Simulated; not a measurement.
TiRh: the effect of functional

Crystal: TiRh.

```
Rh Ti
1.0
     2.92700    0.00000    0.00000
     0.00000    2.92700    0.00000
     0.00000    0.00000    3.28161
Rh Ti
1 1
Direct
  0.00000 0.00000 0.00000
  0.50000 0.50000 0.50000
```

The cell isn't the ideal one: volume scaled by 0.94.

Alike in all runs:

```yaml
Program: an electronic-structure code
Task: single point
Potentials_or_basis: all-electron LAPW, scalar-relativistic
Basis_error_allowed: 0.001 eV/atom
k_mesh: 9 × 9 × 8
Occupations: fermi-dirac, width 0.05 eV
Spin: no spin polarisation
```

| functional | cutoff | pressure (GPa) |
| --- | --- | --- |
| LDA | 275 eV (chosen from the basis error) | 0.2 |
| PBEsol | 275 eV (chosen from the basis error) | 6.0 |
| r2SCAN | 276 eV (chosen from the basis error) | ? |

Task: What does the run with functional r2SCAN give?

Result: Pressure 10.6 GPa.

Time and hardware: 3 timed runs behind this (inputs of 2 atoms) needed 18 to 26 s of wall time each, on one thread of Intel Xeon at 2.7 GHz. The hosts were shared with other jobs. The program was a development build.
